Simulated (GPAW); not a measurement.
# NaCl (Fm-3m) in GPAW: settings compared, part 2 of 2

GPAW 26.7.0.

### Step 5. Dielectric tensor, LDA

The input, run.py:

```python
import numpy as np
from ase import Atoms
from ase.dft.bandgap import bandgap
from ase.io import write
from gpaw import GPAW, PW
from gpaw.response.df import DielectricFunction

atoms = Atoms(['Cl', 'Na'],
              cell=[[0.0, 2.7940632177, 2.7940632177],
                    [2.7940632177, 0.0, 2.7940632177],
                    [2.7940632177, 2.7940632177, 0.0]],
              scaled_positions=[[0.5, 0.5, 0.5],
                                [0.0, 0.0, 0.0]],
              pbc=True)

calc = GPAW(mode=PW(600),
            xc='LDA',
            kpts={'size': (7, 7, 7), 'gamma': True},
            occupations={'name': 'fermi-dirac', 'width': 0.001},
            nbands=15,
            convergence={'density': 1e-06},
            maxiter=150,
            txt='gpaw.txt')
atoms.calc = calc
energy = atoms.get_potential_energy()
calc.write('gs.gpw')
write('result.traj', atoms)
print(f'Energy: {energy:.6f} eV')
print('Fermi level:', round(calc.get_fermi_level(), 4), 'eV')
print(f'Gap: {bandgap(calc)[0]:.4f} eV, direct: {bandgap(calc, direct=True)[0]:.4f} eV')

for size in [(15, 15, 15), (21, 21, 21)]:
    name = 'x'.join(str(n) for n in size)
    dense = calc.fixed_density(kpts={'size': size, 'gamma': True},
                               nbands=33, convergence={'bands': 27, 'eigenstates': 1e-7},
                               update_fermi_level=True, txt=f'dense-{name}.txt')
    dense.write(f'{name}.gpw', mode='all')
    df = DielectricFunction(f'{name}.gpw', frequencies=np.array([0.0]), hilbert=False, eta=0.001,
                            ecut=80, nbands=27, intraband=False, txt=f'df-{name}.txt')
    for xc in ['RPA', 'LR0.3', 'Bootstrap']:
        for direction in ['x', 'y', 'z', [0, 1, 1], [1, 0, 1], [1, 1, 0]]:
            e0, e = df.get_macroscopic_dielectric_constant(xc=xc, direction=direction)
            print(f'{name} {xc} {direction}: {e0:.4f} without, {e:.4f} with local fields')
```

Potentials or basis: the program's PAW data sets (release 1.2.1) made for this functional, pw.

Launch:

```bash
$ OMP_NUM_THREADS=1 python run.py
```

gpaw.txt:

```text
__  _  _
 | _ |_)|_||  |
 |__||  | ||/\| - 26.7.0

Input parameters:
  mode=PW(ecut=600.0),
  convergence={'density': 1e-06},
  kpts=MonkhorstPack(size=(7, 7, 7), gamma=True),
  maxiter=150,
  nbands=15,
  occupations=Occupations(name='fermi-dirac', width=0.001),
  xc=XC(name='LDA')

Diagonalizing LCAO Hamiltonian
Converting LCAO to pw mode

                Cl

       Na

Atoms  # Å, Bohr magnetons
|   | symbol |        x |        y |        z |    initial magnetic moments |
|---|--------|----------|----------|----------|-----------------------------|
| 0 |     Cl | 2.794063 | 2.794063 | 2.794063 | ( 0.0000,  0.0000,  0.0000) |
| 1 |     Na | 0.000000 | 0.000000 | 0.000000 | ( 0.0000,  0.0000,  0.0000) |

Unit cell  # Å
| periodic |        x |        y |        z |  lengths |    angles |
|----------|----------|----------|----------|----------|-----------|
|      yes | 0.000000 | 2.794063 | 2.794063 | 3.951402 | 60.000000 |
|      yes | 2.794063 | 0.000000 | 2.794063 | 3.951402 | 60.000000 |
|      yes | 2.794063 | 2.794063 | 0.000000 | 3.951402 | 60.000000 |

Number of symmetries: 48
Symmetry operations  # r_c * U_cc + t_c -> r_c
|    | kind |            matrix            |
|----|------|------------------------------|
|  0 |  σ   |  1, 0, 0,  1, 0,-1,  1,-1, 0 |
|  1 |  C2  |  1, 0, 0,  1,-1, 0,  1, 0,-1 |
|  2 |  E   |  1, 0, 0,  0, 1, 0,  0, 0, 1 |
|  3 |  σ   |  1, 0, 0,  0, 0, 1,  0, 1, 0 |
|  4 |  C4  |  1, 0,-1,  1, 0, 0,  1,-1, 0 |
|  5 |  S6  |  1, 0,-1,  1,-1, 0,  1, 0, 0 |
|  6 |  σ   |  1, 0,-1,  0, 1,-1,  0, 0,-1 |
|  7 |  C3  |  1, 0,-1,  0, 0,-1,  0, 1,-1 |
|  8 |  S6  |  1,-1, 0,  1, 0, 0,  1, 0,-1 |
|  9 |  C4  |  1,-1, 0,  1, 0,-1,  1, 0, 0 |
| 10 |  C3  |  1,-1, 0,  0,-1, 1,  0,-1, 0 |
| 11 |  σ   |  1,-1, 0,  0,-1, 0,  0,-1, 1 |
| 12 |  σ   |  0, 1, 0,  1, 0, 0,  0, 0, 1 |
| 13 |  C4  |  0, 1, 0,  0, 1,-1, -1, 1, 0 |
| 14 |  C3  |  0, 1, 0,  0, 0, 1,  1, 0, 0 |
| 15 |  S6  |  0, 1, 0, -1, 1, 0,  0, 1,-1 |
| 16 |  C2  |  0, 1,-1,  1, 0,-1,  0, 0,-1 |
| 17 |  σ   |  0, 1,-1,  0, 1, 0, -1, 1, 0 |
| 18 |  S4  |  0, 1,-1,  0, 0,-1,  1, 0,-1 |
| 19 |  C4  |  0, 1,-1, -1, 1, 0,  0, 1, 0 |
| 20 |  C3  |  0, 0, 1,  1, 0, 0,  0, 1, 0 |
| 21 |  σ   |  0, 0, 1,  0, 1, 0,  1, 0, 0 |
| 22 |  S6  |  0, 0, 1,  0,-1, 1, -1, 0, 1 |
| 23 |  C4  |  0, 0, 1, -1, 0, 1,  0,-1, 1 |
| 24 |  S4  |  0, 0,-1,  1, 0,-1,  0, 1,-1 |
| 25 |  C3  |  0, 0,-1,  0, 1,-1,  1, 0,-1 |
| 26 |  C2  |  0, 0,-1,  0,-1, 0, -1, 0, 0 |
| 27 |  S6  |  0, 0,-1, -1, 0, 0,  0,-1, 0 |
| 28 |  S4  |  0,-1, 1,  1,-1, 0,  0,-1, 0 |
| 29 |  C4  |  0,-1, 1,  0, 0, 1, -1, 0, 1 |
| 30 |  C2  |  0,-1, 1,  0,-1, 0,  1,-1, 0 |
| 31 |  σ   |  0,-1, 1, -1, 0, 1,  0, 0, 1 |
| 32 |  C3  |  0,-1, 0,  1,-1, 0,  0,-1, 1 |
| 33 |  S6  |  0,-1, 0,  0, 0,-1, -1, 0, 0 |
| 34 |  S4  |  0,-1, 0,  0,-1, 1,  1,-1, 0 |
| 35 |  C2  |  0,-1, 0, -1, 0, 0,  0, 0,-1 |
| 36 |  C2  | -1, 1, 0,  0, 1, 0,  0, 1,-1 |
| 37 |  S6  | -1, 1, 0,  0, 1,-1,  0, 1, 0 |
| 38 |  S4  | -1, 1, 0, -1, 0, 1, -1, 0, 0 |
| 39 |  C3  | -1, 1, 0, -1, 0, 0, -1, 0, 1 |
| 40 |  S6  | -1, 0, 1,  0, 0, 1,  0,-1, 1 |
| 41 |  C2  | -1, 0, 1,  0,-1, 1,  0, 0, 1 |
| 42 |  C3  | -1, 0, 1, -1, 1, 0, -1, 0, 0 |
| 43 |  S4  | -1, 0, 1, -1, 0, 0, -1, 1, 0 |
| 44 |  C2  | -1, 0, 0,  0, 0,-1,  0,-1, 0 |
| 45 |  i   | -1, 0, 0,  0,-1, 0,  0, 0,-1 |
| 46 |  σ   | -1, 0, 0, -1, 1, 0, -1, 0, 1 |
| 47 |  C2  | -1, 0, 0, -1, 0, 1, -1, 1, 0 |

BZ-sampling:
  Number of BZ points: 343
  Number of IBZ points: 20

  Monkhorst-Pack size: [7, 7, 7]
  Monkhorst-Pack shift: [0, 0, 0]

K-points  # in reciprocal-cell coordinates
|     |                                coordinates |     weight |
|-----|--------------------------------------------|------------|
|   0 | (  0.00000000,   0.00000000,   0.00000000) | 0.00291545 |
|   1 | (  0.14285714,   0.14285714,   0.00000000) | 0.01749271 |
|   2 | (  0.14285714,   0.14285714,   0.14285714) | 0.02332362 |
|   3 | (  0.28571429,   0.14285714,   0.14285714) | 0.03498542 |
|   4 | (  0.28571429,   0.28571429,   0.00000000) | 0.01749271 |
|   5 | (  0.28571429,   0.28571429,   0.14285714) | 0.06997085 |
|   6 | (  0.28571429,   0.28571429,   0.28571429) | 0.02332362 |
|   7 | (  0.42857143,  -0.28571429,  -0.28571429) | 0.03498542 |
|   8 | (  0.42857143,   0.28571429,  -0.42857143) | 0.13994169 |
|   9 | (  0.42857143,   0.28571429,  -0.28571429) | 0.06997085 |
| ... |                                            |            |
|  19 | (  0.42857143,   0.42857143,   0.42857143) | 0.02332362 |

Plane wave coefficients: 1468
Cutoff: 600.0 eV

Spin-components: 1 (collinear spins)
Bands:           15
Projectors:      10
Spin-degeneracy: 2
Datatype:        complex128

Parallelization:
  kpt:    1
  domain: 1
  band:   1

Density:
  Valence electrons: 14.0
  Components: 1
  Grid points: [24 24 24]
  Charge: 0.0  # |e|

Potential:
  Grid points: [24 24 24]

species:
  Cl:
    name:    Chlorine
    Z:       17.0
    valence: 7
    core:    10
    charge:  0.0  # [|e|]
    compensation charges:
      type: gauss
      rc: 0.25  # [Å]
      lmax: 2
    cutoffs:
      filter: 1.40  # [Å]
      core: 1.49  # [Å]
    projectors
    | kind |    occ | energy [eV] | rcut [Å] |
    |------|--------|-------------|----------|
    |   3s |  2.000 |     -20.688 |    0.794 |
    |   3p |  5.000 |      -8.701 |    0.794 |
    |    s |        |       6.523 |    0.794 |
    |    p |        |      18.511 |    0.794 |
    |    d |        |       0.000 |    0.794 |

    Using partial waves for Cl as LCAO basis

  Na:
    name:    Sodium
    Z:       11.0
    valence: 7
    core:    4
    charge:  0.0  # [|e|]
    compensation charges:
      type: gauss
      rc: 0.37  # [Å]
      lmax: 2
    cutoffs:
      filter: 2.17  # [Å]
      core: 2.59  # [Å]
    projectors
    | kind |    occ | energy [eV] | rcut [Å] |
    |------|--------|-------------|----------|
    |   3s |  1.000 |      -2.819 |    1.201 |
    |   2p |  6.000 |     -28.826 |    1.217 |
    |   3p |  0.000 |      -0.774 |    1.217 |
    |    s |        |      24.392 |    1.201 |
    |    d |        |       0.000 |    1.238 |

    Using partial waves for Na as LCAO basis

Reference energy: -16917.838178  # eV

eigensolver:
  PPCG
  Converge bands: occupied
  niter=2

density mixing:
  MSR1-Mixer
  Pratt-step length: 0.05
  Maximum mixing coefficient: 0.75
  Old densities: 10
  SVD Regularization: 0.005
  Good broyden scale: 1.0
  Trust region scale: 1.0
  Backstep threshold: 4.0
  History deletion threshold: 6.0
  Fourier metric: weight=20.0, sigma=0.015

occupation numbers:
  Fermi-Dirac:
    width: 0.0010  # eV

poisson solver:
  ecut: 4800.0  # eV

xc functional:
  name: None

convergence criteria:
- Maximum integral of absolute [dens]ity change: 1e-06 electrons / valence electron
- Maximum [total energy] change in last 3 cyles: 0.0005 eV / valence electron
- Maximum integral of absolute [eigenst]ate change: 4e-08 eV^2 / valence electron
maximum number of iterations: 150

SCF iterations
|iter     | |      energy | eigst |  dens |
|---------|-|-------------|-------|-------|
|iter:   1| |   -7.466423 | -0.75 |       |
|iter:   2| |   -7.450735 | -2.99 | -1.36 |
|iter:   3| |   -7.383892 | -2.52 | -1.40 |
|iter:   4| |   -7.383685 | -4.13 | -1.91 |
|iter:   5| |   -7.383691c| -4.97 | -2.42 |
|iter:   6| |   -7.383693c| -6.48 | -3.46 |
|iter:   7| |   -7.383694c| -7.68c| -3.91 |
|iter:   8| |   -7.383694c| -7.80c| -4.90 |
|iter:   9| |   -7.383694c| -8.99c| -5.97 |
|iter:  10| |   -7.383694c| -9.46c| -6.27c|

Converged in 10 steps
Energy contributions relative to reference atoms: (reference = -16917.838178)

Energy contributions:
  Kinetic:           6.842097
  Coulomb:          -7.104856
  Zero:             -0.002152
  External:          0.000000
  Xc:               -7.118784
  Entropy:          -0.000000
  Spinorbit:         0.000000
  ----------------------------
  Free energy:      -7.383694
  Extrapolated:     -7.383694

dipole moment: (-5.260510, -5.260510, -5.260510)  # |e|*Ang

Fermi level: 1.441
Eigenvalues  # (at kpt = [0.000, 0.000, 0.000])
| band index |      eig [eV] | occ [0-2] |
|------------|---------------|-----------|
|          0 |       -21.342 |     2.000 |
|          1 |       -21.342 |     2.000 |
|          2 |       -21.342 |     2.000 |
|          3 |       -13.269 |     2.000 |
|          4 |        -0.598 |     2.000 |
|          5 |        -0.598 |     2.000 |
|          6 |        -0.598 |     2.000 |
|          7 |         4.205 |     0.000 |
|          8 |        10.187 |     0.000 |
|          9 |        10.187 |     0.000 |
|         10 |        10.187 |     0.000 |
|         11 |        12.351 |     0.000 |
|         12 |        12.351 |     0.000 |
|         13 |        13.984 |     0.000 |
|         14 |        16.392 |     0.000 |

Gap: 4.803 eV
Transition (v -> c):
  (s=0, k=0, n=6, [0.00, 0.00, 0.00]) -> (s=0, k=0, n=7, [0.00, 0.00, 0.00])
No difference between direct/indirect transitions
# Writing to gs.gpw (mode='')
```

It took 5 min on 1 thread of Arm Neoverse V2, shared host; peak memory 0.71 GiB.

What came out:

```yaml
Free_energy: -7.3837 eV
Band_gap_on_the_k_mesh: 4.80 eV, direct
Electronic_dielectric_tensor_diagonal: 2.45
```

Electronic dielectric tensor:
```
2.45 0.00 0.00
0.00 2.45 0.00
0.00 0.00 2.45
```

Caveat: the long-wavelength limit can be off by a per cent or two; an odd mesh through Γ misses points on the zone boundary, where band edges often lie.

### Step 6. The reference run

An earlier run on the cell as given: functional PBEsol; potentials or basis PAW data sets generated in the run's folder for this functional; cutoff 800 eV; basis pw; k mesh 8 × 8 × 8; occupations fermi-dirac, width 0.05 eV; no spin polarisation.

* Pressure: 0.2 GPa
* Band gap on the k mesh: 5.04 eV, direct

### Step 7. Overview

```tsv
task	level	potentials or basis	k mesh	cutoff (eV)	smearing	response ecut	response k mesh	response bands	kernels	coarser k mesh	gap on the mesh (eV)
equation of state	r2SCAN	GPAW PAW data sets (gpaw-data 1.2.1), pw	8 × 8 × 8	800	fermi-dirac 0.05 eV	-	-	-	-	-	-
dielectric tensor	LDA	the program's PAW data sets (release 1.2.1) made for this functional, pw	7 × 7 × 7	600	fermi-dirac 0.001 eV	80 eV	21 × 21 × 21	27	["RPA", "LR0.3", "Bootstrap"]	15 × 15 × 15	4.80
single point	PBEsol	PAW data sets generated in the run's folder for this functional, pw	8 × 8 × 8	800	fermi-dirac 0.05 eV	-	-	-	-	-	5.04
```

Alike in all rows: no spin polarisation; cell as given.

Caveats: the PAW data sets were made with another functional, which shifts forces and pressure a little (some runs); the long-wavelength limit can be off by a per cent or two (some runs); an odd mesh through Γ misses points on the zone boundary, where band edges often lie (some runs).

Total energies depend on the potentials used, so only differences within one code and one set of settings carry meaning.

### Step 8. How close it comes

Step 5. Against the measured high-frequency dielectric constant of NaCl, 2.34 (80 K; a printed reference work, textbook), the calculated 2.45 is off by +4.6 %.
